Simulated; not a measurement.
Input and command of a calculation (plane waves; scalar-relativistic PAW potentials unless the input names others):

```yaml
crystal:
  lattice:
    - [0.0, 2.2058451312, 2.2058451312]
    - [2.2058451312, 0.0, 2.2058451312]
    - [2.2058451312, 2.2058451312, 0.0]
  atoms:
    - { symbol: Nb, position: [0.5, 0.5, 0.5] }
    - { symbol: "N", position: [0.0, 0.0, 0.0] }
basis:
  ecutwfc: 500
kpoints:
  mp_grid: { grid: [16, 16, 16] }
hamiltonian:
  xc: r2scan
scf:
  occupations: { method: fixed }
  max_iter: 100
output:
  forces: true
  eigenvalues: true
  stress: true
```

```bash
dft run input.yaml --threads 1 --pin off --max-ram 2560MiB --backend cpu --events-out ev --progress --plain --runs-dir out
```

Abridged log:
```
Basis set: ecut = 500 eV, 537 PW (Γ), exchange–correlation on 96×96×96 points (64 copies of the dense FFT grid, shifted against one another)
Bands: 13, of which v1, the nominal top of the filled ones, is band 9 counted from 1 (8 counted from 0)
Symmetry: 48 space group operations
k-points: 145 of 4096
SCF iter   1: F=—  HF=-4950.262448 eV  |F-HF|=—  |Δ(HF+E_count)|=         —  Δρ=1.27e-2  dr2=3.24e-2  dr2_τ=1.34e-1  ethr=1.77e-3  ⟨swp⟩=4.0  Hψ=9289  notcnv=0  defer=248
SCF iter   2: F=—  HF=-4950.294394 eV  |F-HF|=—  |Δ(HF+E_count)|=   3.19e-2  Δρ=1.03e-2  dr2=1.78e-2  dr2_τ=4.69e-3  ethr=1.80e-4  ⟨swp⟩=2.0  Hψ=4075  notcnv=0  defer=275
SCF iter   3: F=—  HF=-4950.290911 eV  |F-HF|=—  |Δ(HF+E_count)|=   3.48e-3  Δρ=4.46e-3  dr2=1.40e-3  dr2_τ=1.67e-4  ethr=9.91e-5  ⟨swp⟩=2.0  Hψ=2801  notcnv=0  defer=281
SCF iter   4: F=—  HF=-4950.291578 eV  |F-HF|=—  |Δ(HF+E_count)|=   6.68e-4  Δρ=1.00e-3  dr2=1.96e-4  dr2_τ=4.27e-5  ethr=7.76e-6  ⟨swp⟩=2.0  Hψ=2910  notcnv=0  defer=285
SCF iter   5: F=—  HF=-4950.291539 eV  |F-HF|=—  |Δ(HF+E_count)|=   3.93e-5  Δρ=3.85e-4  dr2=2.62e-5  dr2_τ=1.30e-6  ethr=1.09e-6  ⟨swp⟩=2.2  Hψ=2826  notcnv=0  defer=58
SCF iter   6: F=—  HF=-4950.291543 eV  |F-HF|=—  |Δ(HF+E_count)|=   3.38e-6  Δρ=8.97e-5  dr2=1.43e-6  dr2_τ=5.32e-8  ethr=1.46e-7  ⟨swp⟩=3.0  Hψ=3195  notcnv=0
SCF iter   7: F=-4950.291544 eV  HF=-4950.291544 eV  |F-HF|=2.63e-8  |Δ(HF+E_count)|=   1.19e-6  Δρ=1.50e-5  dr2=3.51e-8  dr2_τ=3.77e-9  ethr=5.56e-10  ⟨swp⟩=5.0  Hψ=10509  notcnv=0
SCF 1 converged in 7 iterations: F = -4950.291544 eV  dr2 = 3.51e-8
SCF converged after 7 iterations
Free energy (F): -4950.291544 eV
Harris-Foulkes:  -4950.291544 eV  (|F-HF|=2.63e-8)
Internal energy: -4950.291544 eV  (E = F + TS)
E sigma→0 (E₀):  -4950.291544 eV
Fermi energy:    21.946214 eV
--- Forces (eV/Å), atoms counted from 1 ---
  atom   1  Nb     0.00000000     0.00000000     0.00000000
  atom   2  N      0.00000000     0.00000000     0.00000000
--- Stress (GPa, compression-positive) ---
        3.735575       0.000000       0.000000
        0.000000       3.735575       0.000000
        0.000000       0.000000       3.735575
  P = ⅓ Tr σ = 3.7356 GPa (37.356 kbar)
```

Task: Find the fault.

Result: The fault is fixed occupations on a metal: they fill the same number of bands at every k-point, while the true filling differs from point to point (scf.occupations: {"method": "gaussian", "width": 0.1} → {"method": "fixed"}, the first being the value of the sound run). Setting it back cures it. The log, from which this was withheld above, says: «WARN: a fill by count may have filled part of one level: at k-index 0 the highest filled band, 18.449884 eV, and the lowest empty band, 18.449884 eV, stand 3.553e-15 eV apart, within the solve's uncertainty, 3.162e-4 eV. If they are one level, whatever splits it, however little, can move the result. A smearing (`scf.occupations.method` with a `width`) well over the split that the run's distortions make …» The run converged all the same, with an energy at zero smearing 180 meV/atom above the reference's, pressure 3.74 GPa, largest force 0.000 eV/Å, no gap on the mesh, so convergence alone doesn't show that an input is right. A reference run from the same start on usual settings converged with pressure -0.04 GPa, largest force 0.000 eV/Å, no gap on the mesh.

It took 4.3 s on 1 thread of AMD EPYC 7R43 64-Core Processor (Zen 3), on a shared host, peak memory 0.45 GiB.